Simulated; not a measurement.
**ZrGeSe: pressure against volume**

A database entry relaxed whole under r2SCAN (P4/nmm):

```
Zr Ge Se
1.0
     3.72216    0.00000    0.00000
     0.00000    3.72216    0.00000
     0.00000    0.00000    8.34927
Zr Ge Se
2 2 2
Direct
  0.00000 0.50000 0.26150
  0.50000 0.00000 0.73850
  0.00000 0.00000 0.00000
  0.50000 0.50000 0.00000
  0.00000 0.50000 0.62249
  0.50000 0.00000 0.37751
```

The cell was scaled uniformly, its shape held, and the atoms relaxed at each volume with plane-wave PAW DFT (r2SCAN, 500 eV, 9×9×4 Γ-centred mesh, fermi-dirac occupations of width 0.100 eV; no spin, no spin-orbit coupling). One row is withheld.

| volume (Å³/atom) | energy over the lowest (meV/atom) | pressure (GPa) |
| --- | --- | --- |
| 18.122 | 27.1 | 7.99 |
| 18.508 | 11.5 | 5.03 |
| 18.894 | 2.8 | 2.38 |
| 19.279 | 0.0 | 0.01 |
| 19.665 | ? | ? |
| 20.050 | 10.1 | -3.99 |
| 20.436 | 21.8 | -5.67 |

Q: Fit the pressures of the other rows to the third-order Birch-Murnaghan form.

A: With f = [(V₀/V)^(2/3) − 1]/2 and P = 3B₀f(1 + 2f)^(5/2)[1 + 3(B₀′ − 4)f/2], least squares gives V₀ = 19.28 Å³ an atom, B₀ = 112 GPa and B₀′ = 4.6; the rows miss the fit by less than 0.01 GPa. The slope of the energies differs from these pressures by less than 0.05 GPa.

Q: What does the withheld row hold?

A: The fit gives -2.10 GPa at 19.665 Å³; the run gave -2.11 GPa and 2.6 meV an atom.

Caveats: the shape of the cell was held, so B₀ is an upper bound where the axes differ in stiffness; 0 K, fixed nuclei; the symmetry was kept, and this need not be the phase that is stable at 0 K; one mesh for all volumes; pressure is positive in compression.

Cost: 8 timed runs behind this (inputs of 6 atoms) took 34 to 84 s of wall time each (median 52 s), on 2 threads of AMD EPYC 9R14 (Zen 4). Launch command: `dft run input.yaml --threads 2 --pin off --max-ram 5632MiB --backend cpu --events-out ev --progress --plain --runs-dir out`. The hosts were shared with other jobs. The program was a development build.
